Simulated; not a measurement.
## VInO₄, a database entry at a rescaled volume

```
In V O
1.0
     2.90463    4.29874    0.00000
     2.90463   -4.29874    0.00000
     0.00000    0.00000   -6.66375
In V O
2 2 8
Direct
  0.00000 0.00000 0.00000
  0.00000 0.00000 0.50000
  0.36170 0.63830 0.75000
  0.63830 0.36170 0.25000
  0.73990 0.77370 0.75000
  0.26010 0.22630 0.25000
  0.77370 0.73990 0.25000
  0.22630 0.26010 0.75000
  0.74920 0.25080 0.04270
  0.25080 0.74920 0.54270
  0.25080 0.74920 0.95730
  0.74920 0.25080 0.45730
```

The numbers come from plane-wave PAW DFT: r2SCAN, no spin polarisation, 500 eV, 5×5×4 Γ-centred k points, fermi-dirac occupations (width 0.1 eV). Nothing was relaxed.

Problem. Which atom feels the largest force, and which way?

Solution. The largest is on O5 (and as large on other atoms): 0.97 eV/Å, components (-0.57, -0.79, 0.00). It makes 19° with the line to a nearest neighbour, V3 at 1.82 Å, pointing towards it.

Problem. Is it stable against the elements?

Solution. -2.26 eV an atom against the elements' usual phases (free molecules for gases, crystals otherwise, with no correction for O₂ or N₂), so it is bound against them; other compounds may still compete. Relaxing would lower it.

Problem. Describe some of the short contacts.

Solution. V–O at 1.68 Å: least valence density 1.51 e/Å³ and ELF 0.37 there. In–O at 2.17 Å: least valence density 0.47 e/Å³ and ELF 0.14 there. Both are smooth PAW fields, read partly inside the augmentation spheres.

Problem. Which orbitals make up the band edges?

Solution. Within 0.7 eV of the edges, the states project mainly on O p (95 %) below the gap and on V d (66 %) and O p (21 %) above it.

Problem. Is there a gap, and of what kind?

Solution. The gap is 3.36 eV, indirect (the least direct gap found is 3.40 eV).

Origin: a database entry at a rescaled volume. Caveats: no spin polarisation, so a magnetic state may lie lower.

Run time: the run behind this (12 atoms in its input) needed 1.8 min on one thread (processor not recorded). The program was a development build.
